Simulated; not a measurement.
**KHg2 (Imma) under several functionals**

Plane-wave DFT with scalar-relativistic PAW potentials. The same structure was relaxed (cell and atoms, symmetry kept) in separate runs at each level. No spin polarisation.

How do the levels PBE, PBEsol, r2SCAN compare?

```csv
level,cutoff (eV),k mesh,V (Å³/atom),a (Å),b (Å),c (Å),B0 (GPa)
PBEsol,420,8×8×8,30.042,5.098,8.072,8.760,20
r2SCAN,500,8×8×8,31.540,5.204,7.968,9.128,–
PBE,420,8×8×8,34.234,5.376,8.175,9.347,–
```

The usual order of volumes, PBEsol < PBE, holds here (30.042, 34.234 Å³/atom). As a rule PBEsol, built on the gradient expansion of slowly varying densities, lies between LDA and PBE; PBE's stronger gradient term for exchange weakens bonds. r2SCAN lies 7.9 % under PBE in volume.

Spin–orbit coupling is left out, which can shift energies with elements as heavy as these.

Run times: 9 of the runs behind this (inputs of 6 atoms) took 96 s to 13 min of wall time each (median 2.4 min), on one thread of various Arm Neoverse and Intel Xeon processors. The hosts were shared, so the times are rough. The program was a development build.
